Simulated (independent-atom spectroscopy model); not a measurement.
**Electron-excited X-ray lines of Li₂TiO₃**

Material: Li₂TiO₃, density 3.464 g/cm³ (from a DFT-relaxed cell). Calculated thin-foil intensities (RBEB ionisation, xraylib yields and rates) for an ideal detector. Only a fixed set of main lines is modelled (Kα, Kβ; from Sc Lℓ, Lη, Lα, Lβ1-4,6,15, Lγ1-3; from Gd Mα and Mβ, which are rough), and Siegbahn partners within 80 eV are merged at their weighted mean. Lines under 0.5 % are left out.

Conditions: 300 keV beam, spectrum up to 20 keV.

```
energy (keV)  assignment  relative intensity
       0.395       Ti Lℓ                 6.1
       0.401       Ti Lη                 2.2
       0.452    Ti Lα1,2                14.8
       0.458      Ti Lβ1                 5.5
       0.525     O Kα1,2               100.0
       0.529    Ti Lβ3,4                 2.0
       4.509    Ti Kα1,2                69.8
       4.932    Ti Kβ1,3                 9.1
```

Q: How do the shares of the listed intensity compare with the atomic fractions?

A: Ti: 52.3 % of the intensity, 16.7 % of the atoms; O: 47.7 % of the intensity, 50.0 % of the atoms. Ionisation cross sections and fluorescence yields differ from line to line. No peak is listed for Li (not excited, outside the range or under the cut).
